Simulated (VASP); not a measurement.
Set up this calculation in VASP 6.6.1, as the native input.

```yaml
Task: single point
Functional: PBE
Potentials_or_basis: VASP PAW PBE potentials, release 64 (Ga_d, C, N)
Cutoff: 520 eV
k_mesh: 1 × 1 × 1
Occupations: gaussian, width 0.01 eV
Spin: collinear spin, typed start
Dipole_correction: no
Further_INCAR_settings: LREAL = Auto; ALGO = Normal; EDIFF = 1e-06; NBANDS = 170
```

The structure of Ga16CN15 (a cell with a defect) lies in POSCAR:

```
Ga16CN15
1.0
   -4.5484769755      4.5484769755      4.5484769755
    4.5484769755     -4.5484769755      4.5484769755
    4.5484769755      4.5484769755     -4.5484769755
Ga C N
16 1 15
Direct
    0.5004106501      0.0000000000      0.5000000000
    0.5001562762      0.2490500289      0.2501562762
    0.5009499711      0.5011062474      0.0011062474
    0.7500000000      0.7504106501      0.5000000000
    0.5001562762      0.7501562762      0.7490500289
    0.7500000000      0.0000000000      0.2504106501
    0.7500000000      0.2498437238     -0.0011062474
   -0.0001562762      0.4988937526      0.5000000000
    0.7500000000      0.4988937526      0.7498437238
   -0.0009499711      0.7501562762      0.2501562762
   -0.0001562762      0.0000000000     -0.0011062474
    0.2488937526      0.2498437238      0.5000000000
   -0.0004106501      0.2495893499      0.7495893499
    0.2511062474      0.5011062474      0.2509499711
    0.2511062474      0.7509499711      0.0011062474
    0.2488937526      0.0000000000      0.7498437238
    0.7500000000      0.0000000000      0.5000000000
    0.7500000000      0.2512644587      0.2484895726
    0.7500000000      0.5000000000      0.0000000000
    0.0012644587      0.7484895726      0.5000000000
    0.7500000000      0.7484895726      0.7512644587
    0.0012644587      0.0000000000      0.2484895726
    0.0015104274      0.2515104274      0.0027748861
    0.2500000000      0.5000000000      0.5000000000
    0.0015104274      0.5027748861      0.7515104274
    0.2472251139      0.7487355413      0.2487355413
    0.2500000000      0.0000000000      0.0000000000
    0.4984895726      0.2512644587      0.5000000000
    0.2527748861      0.2515104274      0.7515104274
    0.4987355413      0.4972251139      0.2487355413
    0.4987355413      0.7487355413     -0.0027748861
    0.4984895726      0.0000000000      0.7512644587
```

The cell isn't the ideal one: C on a N site (c), charge +0, atoms relaxed at the host's cell.

These files were run (other wordings do the same):

INCAR

```
SYSTEM = Ga16CN15
PREC = Accurate
ENCUT = 520
EDIFF = 1E-6
ISMEAR = 0
SIGMA = 0.01
LREAL = Auto
LASPH = .TRUE.
NELM = 150
ALGO = Normal
ISIF = 2
LWAVE = .FALSE.
LCHARG = .FALSE.
ISPIN = 2
MAGMOM = 0.2 0 0 0.2 0 0.2 0 0 0 0 0 0 0.2 0 0 0 0.2 0 0 0 0 0 0 0 0 0 0 0 0 0 0 0
LORBIT = 11
GGA = PE
NBANDS = 170
```

KPOINTS

```
Automatic mesh
0
G
  1 1 1
  0 0 0
```

Potentials or basis: VASP PAW PBE potentials, release 64 (Ga_d, C, N).

Command:

```console
$ cat potpaw_PBE.64/Ga_d/POTCAR potpaw_PBE.64/C/POTCAR potpaw_PBE.64/N/POTCAR > POTCAR
$ mpirun -np 1 vasp_gam > vasp.out
```

Results of the run:

```
Pressure                                              : 1.0 GPa
Largest force                                         : 0.055 eV/Å
Band gap on the k mesh                                : 1.37 eV, direct
Net moment                                            : 1.00 μB per cell
Site moments                                          : Ga +0.02, +0.00; C +0.14; N +0.04, +0.03 μB
Valence electrons inside the program's atomic spheres : Ga 11.85, 11.82; C 2.41; N 3.73
```

It took 3.6 min on 1 thread of Intel(R) Xeon(R) 6975P-C (Granite Rapids) (shared host), peak memory 0.67 GiB.
